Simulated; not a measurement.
## Os: one input, then a changed one

The cell comes from COD entry 9017843, which wasn't checked; take it as a given geometry.

First run: DFT, PBE, PAW with the program's default frozen-core files, fully relativistic files with spin-orbit coupling.

Command: `dft run input.yaml --threads 1 --pin off --max-ram 2048MiB --backend cpu --events-out ev --progress --plain --runs-dir out` The run took 50 s on 1 thread of Arm Neoverse V1 (shared host), peak memory 0.7 GiB.

```yaml
crystal:
  lattice:
    - [2.7340999755, 0.0, 0.0]
    - [-1.3670499878, 2.3678000353, 0.0]
    - [0.0, 0.0, 4.3197]
  atoms:
    - { symbol: Os, position: [0.3333333333, 0.6666666667, 0.25] }
    - { symbol: Os, position: [0.6666666667, 0.3333333333, 0.75] }
kpoints:
  mp_grid: { grid: [17, 17, 10] }
  band_path:
    path:
      - [0.0, 0.0, 0.0]
      - [0.5, 0.0, 0.0]
      - [0.3333333333, 0.3333333333, 0.0]
      - [0.0, 0.0, 0.0]
      - [0.0, 0.0, 0.5]
      - [0.5, 0.0, 0.5]
      - [0.3333333333, 0.3333333333, 0.5]
      - [0.0, 0.0, 0.5]
      - [0.5, 0.0, 0.5]
    npoints: 5
scf:
  occupations: { method: fermi_dirac, width: 0.08 }
hamiltonian:
  xc: pbe
  pseudopotentials: { kind: paw_fr }
output:
  forces: true
  stress: true
  eigenvalues: true
  efg: { contact_densities: true }
  write_density: true
  write_potential: true
  elf: true
  volumetric_format: npy
magnetization:
  noncollinear: true
  spin_orbit: true
```

Result: converged; pressure 9.01 GPa; no gap on the k mesh; 6 SCF iterations.

The input is then changed:

```diff
@@ -8,5 +8,5 @@
     - { symbol: Os, position: [0.6666666667, 0.3333333333, 0.75] }
 kpoints:
-  mp_grid: { grid: [17, 17, 10] }
+  mp_grid: { grid: [11, 11, 7] }
   band_path:
     path:
@@ -31,10 +31,8 @@
   eigenvalues: true
   efg: { contact_densities: true }
-  write_density: true
-  write_potential: true
-  elf: true
-  volumetric_format: npy
 magnetization:
   noncollinear: true
   spin_orbit: true
+basis:
+  xc_grid: 1
```

Task: Predict the outcome of the changed run.

Result: It converged; energy at zero smearing +3.5 meV/atom from the first run; pressure 9.06 GPa; no gap on the k mesh; 6 SCF iterations.
